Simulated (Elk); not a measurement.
Sb: Fourier components of the all-electron density

```xyz
2
Lattice="3.3545 0.0000 0.0000 -1.6773 2.9051 0.0000 0.0000 0.0000 5.4702" Properties=species:S:1:pos:R:3 pbc="T T T"
Sb    0.0000    1.9367    1.3675
Sb    1.6773    0.9684    4.1026
```

Atom numbers follow the list: Sb1, Sb2.

Structure from Materials Project entry mp-80 (possibly hypothetical), not relaxed further.

Spin–orbit coupling is left out, though it moves levels of the heavy atoms by tenths of an eV or more.

The calculation used DFT, PBE, all-electron APW+lo, Dirac cores, scalar-relativistic bands in Elk 11.2.3 with local patches.

Sampling and basis: a Γ-centred 11×11×6 k mesh, Fermi–Dirac smearing of 0.0272 eV, R·Kmax = 8 on the mean sphere radius, lmax = 10, no spin polarisation; no run of a second program bears this one out, and levels, gaps and moments can depend on Elk's basis and start.

|F| is in electrons for the cell listed above (2 atoms), for atoms at rest (no thermal factor, no anomalous dispersion); h k l refer to that cell's reciprocal vectors, one member of each set of equal d and |F|.

```csv
h k l,count,d (Å),sin θ/λ (1/Å),F modulus (e)
0 0 1,2,5.4702,0.091,0.00
1 -1 0,6,2.9051,0.172,42.64
0 0 2,2,2.7351,0.183,83.96
1 -1 1,12,2.5657,0.195,71.41
1 0 -2,12,1.9914,0.251,37.99
0 0 3,2,1.8234,0.274,0.00
1 1 0,6,1.6773,0.298,71.12
2 -1 -1,12,1.6036,0.312,0.00
0 1 3,12,1.5444,0.324,59.38
2 0 0,6,1.4526,0.344,33.28
1 1 -2,12,1.4298,0.350,66.06
2 -2 1,12,1.4039,0.356,56.70
0 0 4,2,1.3675,0.366,64.61
2 0 -2,12,1.2829,0.390,31.21
1 0 4,12,1.2373,0.404,30.57
1 -2 3,12,1.2344,0.405,0.00
2 0 3,12,1.1361,0.440,50.34
3 -2 0,12,1.0980,0.455,28.46
0 0 5,2,1.0940,0.457,?
1 -3 -1,24,1.0766,0.464,48.68
1 -2 -4,12,1.0599,0.472,55.65
1 -1 -5,12,1.0238,0.488,47.13
3 -1 2,24,1.0190,0.491,27.13
2 0 4,12,0.9957,0.502,26.72
3 -3 0,6,0.9684,0.516,52.45
0 3 -1,12,0.9535,0.524,0.00
1 2 -3,24,0.9406,0.532,44.55
1 1 5,12,0.9163,0.546,0.00
3 -3 -2,12,0.9128,0.548,?
0 0 6,2,0.9117,0.548,?
```

**Question.** Fill in the row 0 0 5.

**Answer.** |F| = 0.00 e.

**Question.** Fill in the row 3 -3 -2.

**Answer.** |F| = 50.40 e.

**Question.** Fill in the row 0 0 6.

**Answer.** |F| = 50.35 e.

**Question.** What is F(000)?

**Answer.** The number of electrons in the cell, 102.

Run time: the Elk run behind this (2 atoms in its input) took 95 s of wall time on one thread of Arm Neoverse N1. The command was `OMP_NUM_THREADS=1 elk`. The host was shared with other jobs.
